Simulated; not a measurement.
**Varying the input for TiNb**

The reference input for the program (plane-wave DFT with PAW):

```yaml
crystal:
  lattice:
    - [1.64100443, -2.31804545, 0.0]
    - [1.64100443, 2.31804545, 0.0]
    - [0.0, 0.0, 4.64594597]
  atoms:
    - { symbol: Ti, position: [0.5, 0.5, 0.5] }
    - { symbol: Nb, position: [0.0, 0.0, 0.0] }
basis:
  ecutwfc: 420
kpoints:
  mp_grid: { grid: [6, 6, 4] }
hamiltonian:
  xc: pbe
scf:
  occupations: { method: gaussian, width: 0.1 }
output:
  forces: true
  stress: true
  eigenvalues: true
```

Command:

```bash
dft run input.yaml --threads 1 --pin off --max-ram 1331MiB --backend cpu --events-out ev --progress --plain --runs-dir out
```

The run converges in 7 SCF iterations on 39 irreducible k-points: pressure -0.80 GPa, no gap.

These settings were drawn at random to show what each does; none of the numbers is a converged property of the crystal. Each trial's input is given as a difference from the reference's; energies are extrapolated to zero smearing where there is one, and pressure is positive in compression. Charged cells sit in a uniform background, and their pressures hang on that convention.

Trial 1:

```diff
+total_charge: -0.1
 basis:
-  ecutwfc: 420
+  ecutwfc: -300
 scf:
-  occupations: { method: gaussian, width: 0.1 }
+  occupations: { method: methfessel_paxton, width: 0.022 }
+  max_iter: 76
+relax:
+  adjacent_minimum: "off"
+  f_tol: 0.03
+  max_steps: 10
+  cell: { fix: [volume] }
```

The program refuses the input:

```text
Error: invalid value for `basis.ecutwfc`: must be finite and > 0; got -300 eV
```

Next try, with these keys changed back:

```diff
 basis:
-  ecutwfc: -300
+  ecutwfc: 420
```

The relaxation ends after 8 steps and 43 SCF iterations, 3.66 meV per atom in free energy under its start, at 17.67 Å³/atom: pressure -2.99 GPa (with the neutralising background of the charged cell), no gap.

Trial 2:

```diff
 basis:
-  ecutwfc: 420
+  ecutwfc: 500
+  precision: f64
 kpoints:
-  mp_grid: { grid: [6, 6, 4] }
+  mp_grid: { kspacing: 0.64 }
 hamiltonian:
-  xc: pbe
+  xc: r2scan
 scf:
-  occupations: { method: gaussian, width: 0.1 }
+  occupations: { method: gaussian, width: "0.005 Ry" }
+  max_iter: 40
+  self_checks: high
```

The run converges in 10 SCF iterations on 14 irreducible k-points: pressure -0.67 GPa, no gap.

Trial 3:

```diff
 kpoints:
-  mp_grid: { grid: [6, 6, 4] }
+  mp_grid: { kspacing: 0.36 }
 hamiltonian:
-  xc: pbe
+  xc: pw92
 scf:
-  occupations: { method: gaussian, width: 0.1 }
+  occupations: { method: fermi_dirac, width: 0.39 }
```

The run converges in 7 SCF iterations on 48 irreducible k-points: pressure -6.26 GPa, no gap.

Trial 4:

```diff
 hamiltonian:
-  xc: pbe
+  xc: hse03
 scf:
+  n_extra_bands: 1
+  max_iter: 50
```

The program refuses the input:

```text
Error: YAML parse error: error: line 14 column 7: hamiltonian.xc: unknown variant `hse03`, expected one of `lda`, `lda-pw`, `pw92`, `pbe`, `pbesol`, `rpbe`, `revpbe`, `blyp`, `pbe0`, `revpbe0`, `b3lyp`, `b3lyp5`, `hse06`, `wpbeh`, `hiss`, `lc_wpbe`, `cam_b3lyp`, `hf`, `r2scan` …
```

Next try, with these keys changed back:

```diff
 hamiltonian:
-  xc: hse03
+  xc: pbe
```

The run converges in 6 SCF iterations on 39 irreducible k-points: the reference's energy to 0.01 meV per atom, pressure -0.79 GPa, no gap.

Trial 5:

```diff
 basis:
-  ecutwfc: 420
+  ecutwfc: 160
 scf:
+  max_iter: 30
+  convergence: { dr2_threshold: "1e-4 eV" }
```

The run converges in 7 SCF iterations on 39 irreducible k-points: energy 13.69 eV per atom above the reference, pressure 1.92 GPa (unreliable at so low a cutoff), no gap. It warns that the cutoff lies under the recommended one, 420 eV for these potentials; that the SCF threshold is loose for the forces; that not every printed level is settled; that the SCF threshold is loose for the stress.

Trial 6 (origin moved):

```diff
 crystal:
   atoms:
-    - { symbol: Ti, position: [0.5, 0.5, 0.5] }
-    - { symbol: Nb, position: [0.0, 0.0, 0.0] }
+    - { symbol: Ti, position: [1.12, 1.277, 1.404] }
+    - { symbol: Nb, position: [0.62, 0.777, 0.904] }
-basis:
-  ecutwfc: 420
+basis: {}
 hamiltonian:
+  hubbard:
+    sites: [{ species: Nb, l: d, u: 6.4, j: 0.6 }]
+    projectors: atomic
```

The run converges in 14 SCF iterations on 39 irreducible k-points: pressure -8.15 GPa, no gap. It warns that the count of filled bands differs between k-points. Under a U the state reached may not be the lowest.

Wall time of the runs with 2 atoms in the input, where recorded: PBE single point (3 runs), 2 to 3.3 s each; LDA single point, 3.7 s; r2SCAN single point, 5.9 s; PBE+U single point, 6.3 s; PBE fixed-volume relaxation, 28 s. They ran on one thread (processor not recorded). This isn't a like-for-like benchmark. The program was a development build.
